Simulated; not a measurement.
**NaF (Villiaumite): the effect of functional**

The system is NaF (Villiaumite).

```
CELL_PARAMETERS angstrom
0.00000 2.36550 2.36550
2.36550 0.00000 2.36550
2.36550 2.36550 0.00000
ATOMIC_POSITIONS crystal
Na 0.00000 0.00000 0.00000
F 0.50000 0.50000 0.50000
```

The cell isn't the ideal one: volume scaled by 1.06.

Alike in all runs:

- Program: an electronic-structure code
- Task: single point
- Potentials or basis: all-electron LAPW, scalar-relativistic
- Basis error allowed: 0.001 eV/atom
- k mesh: 10 × 10 × 10
- Occupations: fermi-dirac, width 0.05 eV
- Spin: no spin polarisation

```csv
functional,cutoff,gap on the mesh (eV),pressure (GPa)
LDA,251 eV (chosen from the basis error),?,?
PBEsol,252 eV (chosen from the basis error),5.86,-2.7
r2SCAN,252 eV (chosen from the basis error),6.80,-3.9
```

**Question.** What does the run with functional LDA give?

**Answer.** gap on the mesh 5.65 eV; pressure -6.4 GPa.

A k mesh can miss the band edges.

Runs at the PBE level aren't shown here.

Wall times with 2 atoms in the input: PBEsol single point, 4.8 s; LDA single point, 4.9 s; r2SCAN single point, 5.8 s. They ran on one thread of Intel Xeon Platinum 8259CL (Skylake/Cascade Lake). This isn't a like-for-like benchmark. The hosts were shared, so the times are rough. The program was a development build.
